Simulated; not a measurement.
Al2HgTe4 (started from an entry of an open crystallographic database) at its r2SCAN geometry, run at 2 levels of theory. Calculated for a static, non-magnetic cell.

The HSE06 input:
```yaml
crystal:
  lattice:
    - [-3.1155926208, 3.1155926208, 5.9470502183]
    - [3.1155926208, -3.1155926208, 5.9470502183]
    - [3.1155926208, 3.1155926208, -5.9470502183]
  atoms:
    - { symbol: Al, position: [0.75, 0.25, 0.5] }
    - { symbol: Al, position: [0.5, 0.5, 0.0] }
    - { symbol: Hg, position: [0.0, 0.0, 0.0] }
    - { symbol: Te, position: [0.3946392014, 0.4100904115, 0.5303128122] }
    - { symbol: Te, position: [0.5899095885, 0.1202224007, -0.0154512101] }
    - { symbol: Te, position: [0.8797775993, 0.8643263892, 0.4696871878] }
    - { symbol: Te, position: [0.1356736108, 0.6053607986, 0.0154512101] }
kpoints:
  mp_grid: { grid: [4, 4, 4] }
  band_path:
    path:
      - [0.0, 0.0, 0.0]
      - [0.0, 0.0, 0.5]
      - [0.25, 0.25, 0.25]
      - [0.0, 0.5, 0.0]
      - [0.5, 0.5, -0.5]
      - [0.3186148519, 0.6813851481, -0.3186148519]
      - [-0.3186148519, 0.3186148519, 0.3186148519]
      - [-0.1372297038, 0.1372297038, 0.5]
      - [0.5, 0.5, -0.1372297038]
    npoints: 1
hamiltonian:
  xc: hse06
scf:
  occupations: { method: fixed }
  n_extra_bands: 5
output:
  forces: true
  stress: true
  eigenvalues: true
```

Main results, then, where recorded, the levels near the gap in eV from the Fermi energy (columns number the bands from 0), one row a point of the path (Γ, X, P, N, M, S, S₀, R, G):
```
Crystal: 7 atoms, lattice volume = 230.910 Å³
Symmetry: 4 space group operations
Space group: I-4 (ITA 82)
```
```
Basis set: ecut = 420 eV, 4571 PW (Γ)
Bands: 50, of which v1, the nominal top of the filled ones, is band 45 counted from 1 (44 counted from 0)
k-points: 14 of 64 (time reversal used)
Exchange kernel: α = 0.2500, screened, ω = 0.2079 Å⁻¹, Wigner–Seitz truncation, v(0) = 1046.8694 eV·Å³, q-mesh 4×4×4
hybrid outer 1: dexx = +2.318e-2 eV, tail = 2.23e-4 eV
hybrid outer 2: dexx = +1.744e-6 eV, tail = 4.38e-8 eV, Δε = 9.98e-4 eV, ΔF = 8.51e-3 eV/Å
hybrid outer 3: dexx = +9.330e-10 eV, tail = 6.37e-10 eV, Δε = 1.24e-4 eV, ΔF = 6.59e-5 eV/Å
Free energy (F): -42833.303454 eV
Fermi energy:    5.809041 eV
--- Forces (eV/Å), atoms counted from 1 ---
  atom   1  Al      0.00000      0.00000      0.00000
  atom   2  Al      0.00000      0.00000      0.00000
  atom   3  Hg      0.00000      0.00000      0.00000
  atom   4  Te    -0.03750      0.02062    -0.01889
  atom   5  Te      0.02062      0.03750      0.01889
  atom   6  Te      0.03750    -0.02062    -0.01889
  atom   7  Te    -0.02062    -0.03750      0.01889
--- Stress (GPa, compression-positive) ---
       -0.291576      -0.000002       0.000000
        0.000002      -0.291576       0.000000
        0.000000       0.000000      -0.276223
  P = ⅓ Tr σ = -0.2865 GPa (-2.865 kbar)
```
```tsv
band_41	band_42	band_43	band_44	band_45	band_46	band_47
-1.662	-0.128	0.000	0.000	1.919	3.155	3.275
-0.775	-0.697	-0.380	-0.307	1.976	3.099	3.867
-0.749	-0.720	-0.697	-0.509	2.432	3.339	3.591
-1.503	-1.077	-0.931	-0.355	3.518	3.936	4.033
-1.248	-1.248	-0.775	-0.775	2.043	3.067	3.112
-1.496	-1.381	-0.577	-0.340	2.985	3.451	3.876
-1.496	-1.381	-0.577	-0.340	2.985	3.451	3.876
-0.851	-0.768	-0.653	-0.407	2.361	3.363	4.050
-0.851	-0.768	-0.653	-0.407	2.361	3.363	4.050
```

With HSE06 the gap is 1.92 eV and direct, at Γ.

Question: In the first input these blocks are replaced (the band path and keys that only write files left aside):
```yaml
hamiltonian:
  xc: pbe0
```
What comes out?

Answer:
```
Basis set: ecut = 420 eV, 4571 PW (Γ)
Bands: 50, of which v1, the nominal top of the filled ones, is band 45 counted from 1 (44 counted from 0)
k-points: 14 of 64 (time reversal used)
Exchange kernel: α = 0.2500, full range, Wigner–Seitz truncation, v(0) = 20826.4775 eV·Å³, q-mesh 4×4×4
hybrid outer 1: dexx = +3.823e-2 eV, tail = 2.70e-4 eV
hybrid outer 2: dexx = +6.476e-6 eV, tail = 7.83e-8 eV, Δε = 1.59e-3 eV, ΔF = 2.17e-3 eV/Å
Free energy (F): -42827.333113 eV
Fermi energy:    5.481798 eV
--- Forces (eV/Å), atoms counted from 1 ---
  atom   1  Al      0.00000      0.00000      0.00000
  atom   2  Al      0.00000      0.00000      0.00000
  atom   3  Hg      0.00000      0.00000      0.00000
  atom   4  Te    -0.04156      0.02023    -0.02429
  atom   5  Te      0.02023      0.04156      0.02429
  atom   6  Te      0.04156    -0.02023    -0.02429
  atom   7  Te    -0.02023    -0.04156      0.02429
--- Stress (GPa, compression-positive) ---
       -0.377471      -0.000004       0.000000
        0.000004      -0.377471       0.000000
        0.000000       0.000000      -0.361601
  P = ⅓ Tr σ = -0.3722 GPa (-3.722 kbar)
```
```tsv
band_41	band_42	band_43	band_44	band_45	band_46	band_47
-1.706	-0.133	0.000	0.000	2.539	3.799	3.929
-0.785	-0.722	-0.391	-0.322	2.602	3.752	4.537
-0.762	-0.746	-0.711	-0.531	3.073	3.999	4.253
-1.543	-1.110	-0.956	-0.378	4.196	4.612	4.714
-1.281	-1.281	-0.798	-0.798	2.686	3.723	3.756
-1.534	-1.423	-0.595	-0.355	3.642	4.117	4.546
-1.534	-1.423	-0.595	-0.355	3.642	4.117	4.546
-0.863	-0.793	-0.671	-0.419	2.988	4.020	4.737
-0.863	-0.793	-0.671	-0.419	2.988	4.020	4.737
```
The PBE0 gap is direct at Γ: 2.54 eV. The mean stress, -0.4 GPa, is small, and the program warns that its thresholds are loose for a hybrid's stress.

Totals of different functionals can't be compared.

Spin-orbit coupling is left out; in compounds of Pb, Bi, Tl or Hg it can lower a gap by up to about 1 eV, split its edges or invert the bands.

Wall times with 7 atoms in the input: PBE band structure, 31 s on 2 threads; PBE relaxation, 64 s on 2 threads; HSE06 single point, 71 s on one NVIDIA H100 GPU, with 2 threads; PBE0 single point, 76 s on one NVIDIA H100 GPU, with 2 threads; r2SCAN relaxation, 1.8 min on 2 threads. They ran on 2 threads of AMD EPYC 7R13 (Zen 3), plus one NVIDIA H100 GPU for 2 of the runs. Launch command of the longest: `dft run input.yaml --threads 2 --pin off --max-ram 20275MiB --backend cpu --events-out ev --progress --plain --runs-dir out`. Each time covers all that its run computed. The hosts were shared, so the times are rough. The program was a development build.
